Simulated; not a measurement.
## Relaxing RbHg2

Computed with DFT PBE, scalar-relativistic, plane waves, PAW.

The start is a database structure of RbHg2, space group Imma (No. 74).

Input of the last, converged step (default PAW datasets):

```yaml
crystal:
  lattice:
    - [-2.7649986398, 4.318718842, 4.7407016891]
    - [2.7649986398, -4.318718842, 4.7407016891]
    - [2.7649986398, 4.318718842, -4.7407016891]
  atoms:
    - { symbol: Rb, position: [0.2996117778, 0.0496117778, 0.25] }
    - { symbol: Rb, position: [0.7003882222, 0.9503882222, 0.75] }
    - { symbol: Hg, position: [0.1041513322, 0.6651151533, 0.4390361789] }
    - { symbol: Hg, position: [0.8958486678, 0.3348848467, 0.5609638211] }
    - { symbol: Hg, position: [0.2739210256, 0.3348848467, 0.9390361789] }
    - { symbol: Hg, position: [0.7260789744, 0.6651151533, 0.0609638211] }
basis:
  ecutwfc: 420
kpoints:
  mp_grid: { grid: [8, 8, 8] }
hamiltonian:
  xc: pbe
scf:
  occupations: { method: gaussian, width: 0.1 }
output:
  forces: true
  stress: true
  eigenvalues: true
relax:
  adjacent_minimum: "off"
  f_tol: 0.01
  max_steps: 80
  cell: { stress_tol: 0.05 }
```

Launched as:

```bash
dft run input.yaml --threads 1 --pin off --max-ram 2560MiB --backend cpu --events-out ev --progress --plain --runs-dir out
```

It took 86 s on 1 thread of Intel(R) Xeon(R) 6975P-C (Granite Rapids) (shared host), peak memory 1.1 GiB.

The program printed at the end:

```
SCF converged after 6 iterations
Free energy (F): -61790.158034 eV
Harris-Foulkes:  -61790.158034 eV  (|F-HF|=2.91e-11)
Internal energy: -61790.138689 eV  (E = F + TS)
E sigma→0 (E₀):  -61790.148361 eV
Entropy (-TS):   -0.019345 eV (-3.224 meV/atom)
Fermi energy:    7.969689 eV
--- Per-component energies (eV) ---
  E_band       = -2234.811207
  E_kinetic    = 2803.115900
  E_local      = -15646.247581  (includes V_loc(G=0)·N_el)
  E_nonlocal   = 634.536226
  E_hartree    = 6572.288140
  E_xc         = -1143.190963
  E_vxc        = -1322.853922  (∫ρ·V_xc dr)
  E_paw        = -45016.438937  (= ΣΔE_a)
  E_vpaw       = -1847.942539  (= ΣTr[D̂ρ^β])
  E_aug_tail   = 0.003717  (compensation charges beyond the density's cutoff)
  E_ewald      = -9994.205191
  E_smearing   = -0.019345  (= −TS)
  E_closure    =  0.000000  (closes the sum)
  Σ components = -61790.158034   (vs F -61790.158034, Δ=0.00e0)
--- Forces (eV/Å), atoms counted from 1 ---
  atom   1  Rb     0.00000000     0.00000000     0.00148229
  atom   2  Rb     0.00000000     0.00000000    -0.00148229
  atom   3  Hg     0.00000000     0.00120726     0.00059271
  atom   4  Hg     0.00000000    -0.00120726    -0.00059271
  atom   5  Hg     0.00000000     0.00120726    -0.00059271
  atom   6  Hg     0.00000000    -0.00120726     0.00059271
  max |Σ_I F_I| component: 3.47e-18 eV/Å
--- Stress (GPa, compression-positive) ---
       -0.022006       0.000000       0.000000
        0.000000      -0.015031       0.000000
        0.000000       0.000000       0.016407
  P = ⅓ Tr σ = -0.0069 GPa (-0.069 kbar)
--- Relaxed structure (1 steps of the walk, 1 accepted, 1 SCFs on fresh bases) ---
  F+E_penalty+E_count = -61790.15803384 eV   max|allowed force component| = 1.482e-3 eV/Å   (the final SCF, on the basis selected at the relaxed cell)
  cell:  # Å, volume = 226.4396 Å³
    - [-2.764999, 4.318719, 4.740702]
    - [2.764999, -4.318719, 4.740702]
    - [2.764999, 4.318719, -4.740702]
  atoms:
    - { symbol: Rb, position: [0.299612, 0.049612, 0.250000] }
    - { symbol: Rb, position: [0.700388, 0.950388, 0.75] }
    - { symbol: Hg, position: [0.104151, 0.665115, 0.439036] }
    - { symbol: Hg, position: [0.895849, 0.334885, 0.560964] }
    - { symbol: Hg, position: [0.273921, 0.334885, 0.939036] }
    - { symbol: Hg, position: [0.726079, 0.665115, 0.060964] }
```

Total energies depend on the potentials used, so only differences within one code and one set of settings carry meaning.

The result has space group Imma (No. 74). Rb has 12 Hg at 3.80–4.01 Å, 2 Rb at 4.42 Å and 2 Rb at 4.70 Å; around Hg lie 4 Hg at 3.20–3.30 Å.

Against the elements it lies at -0.28 eV/atom. Formation energies are uncorrected and refer to the elements' standard structures at the same level.

The k mesh leaves about 4 meV/atom of noise in metals. Spin–orbit coupling is left out.

A structure relaxed within its symmetry needn't be a true minimum.